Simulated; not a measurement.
## CdTe: moving Cd off its site

CdTe, F-43m, a = 6.410 Å (as given, not relaxed at this level: 0.0 GPa). The program: LDA, PAW, 420 eV, Γ-centred 8×8×8 mesh on 2 atoms, Gaussian smearing 0.05 eV; no spin polarisation.

```
Cd Te
1.0
     0.00000    3.20500    3.20500
     3.20500    0.00000    3.20500
     3.20500    3.20500    0.00000
Cd Te
1 1
Direct
  0.00000 0.00000 0.00000
  0.75000 0.75000 0.75000
```

Atom 1 (Cd) moves by x along the unit vector (0.707, 0.707, 0.000), with its periodic images; all else is held. y is the free energy of the cell over the start, F the force along the path summed over the moved atoms. Symmetry makes y even in x.

| x (Å) | y (meV) | F (eV/Å) |
| --- | --- | --- |
| -0.5000 | ? | ? |
| -0.2500 | 156.2 | 1.30 |
| 0.0000 | 0.0 | 0.00 |
| 0.1250 | 37.9 | -0.61 |
| 0.3750 | 368.1 | -2.12 |
| 0.4375 | 515.7 | -2.61 |

Problem. Fit y = c2 x² + c4 x⁴ to the energies of the other rows, give the force constant, and predict energy and force of the missing row.

Solution. Least squares on the rows shown. y = 2404.6 x² + 1513.4 x⁴. The force constant is 2 c2 = 4.81 eV/Å² (for all images moving together, not for a lone atom). With two atoms in a cubic cell this is the optical mode at Γ without the LO field: ω = 521.5 √(2 c2/μ) = 148 cm⁻¹ for μ = 59.76 u. The force −dy/dx at the missing row is 3.16 eV/Å (computed 3.15). At x = -0.5000 the fit asked for gives 695.7 meV. The run gave 695.4 meV, so the fit is 0.3 meV too high, a small miss on the scale of the series.

Timing: 6 of the runs behind this (LDA single point; inputs of 2 atoms) needed 6.6 to 32 s of wall time each (median 32 s), on one thread (processor not recorded). The program was a development build.
